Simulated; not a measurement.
# TiCrP: what symmetry allows forces and stress to be

```
Ti Cr P
1.0
     6.65694    0.00000    0.00000
    -3.32847    5.76508    0.00000
     0.00000    0.00000    3.47112
Ti Cr P
3 3 3
Direct
  0.59457 0.00333 0.50000
  0.40876 0.40543 0.50000
  0.99667 0.59124 0.50000
  0.23555 0.99420 0.00000
  0.75865 0.76445 0.00000
  0.00580 0.24135 0.00000
  0.33333 0.66667 0.00000
  0.66667 0.33333 0.00000
  0.00000 0.00000 0.50000
```

The calculation used an electronic-structure code, DFT PBE, scalar-relativistic, plane waves, PAW.

Settings: cutoff 420 eV, Γ-centred mesh 6×6×12 on the computed 9-atom cell, Gaussian smearing of 0.10 eV; no spin polarisation.

This distorted cell has space group P-6, with 6 operations.

Q: Without a calculation: in which directions can each atom feel a force?

A: A force must be left unchanged by every operation that keeps its atom in place, so it lies in the space that those operations leave fixed. Atoms that the group maps onto each other feel forces of one size.
```
atom site symmetry operations at the site equivalent to atom allowed force (Cartesian)
 Ti1            m..                       2                   1  in the plane normal to (0.00, 0.00, 1.00)
 Ti2            m..                       2                   1  in the plane normal to (0.00, 0.00, 1.00)
 Ti3            m..                       2                   1  in the plane normal to (0.00, 0.00, 1.00)
 Cr4            m..                       2                   4  in the plane normal to (0.00, 0.00, 1.00)
 Cr5            m..                       2                   4  in the plane normal to (0.00, 0.00, 1.00)
 Cr6            m..                       2                   4  in the plane normal to (0.00, 0.00, 1.00)
  P7           -6..                       6                   7                                       none
  P8           -6..                       6                   8                                       none
  P9           -6..                       6                   9                                       none
```

That leaves 4 independent force components of 27. A relaxation in this cell that keeps the symmetry moves the atoms in these directions alone.

Q: And the stress tensor?

A: It must be invariant under the point group, which leaves 2 independent components: yz, xz, xy vanish; xx = yy.

Q: Do the computed values obey this?

A: Yes. Forces (eV/Å):
```
Ti1  0.127 -0.154  0.000
Ti2 -0.197 -0.033  0.000
Ti3  0.070  0.187  0.000
Cr4  1.157  0.230  0.000
Cr5 -0.379 -1.117  0.000
Cr6 -0.778  0.887  0.000
P7   0.000  0.000  0.000
P8   0.000  0.000  0.000
P9   0.000  0.000  0.000
```

Stress (GPa, compression positive, xx yy zz yz xz xy): -19.89 -19.89 -21.21 0.00 0.00 0.00. The program imposes the same operations on density, forces and stress, so this confirms the analysis and is no independent test of the calculation.

Spin polarisation was left out, and a magnetic state may lie lower.

Cost: 1 run of about 0.51 core-minutes, on Intel Xeon Platinum 8375C (Ice Lake) (shared hosts).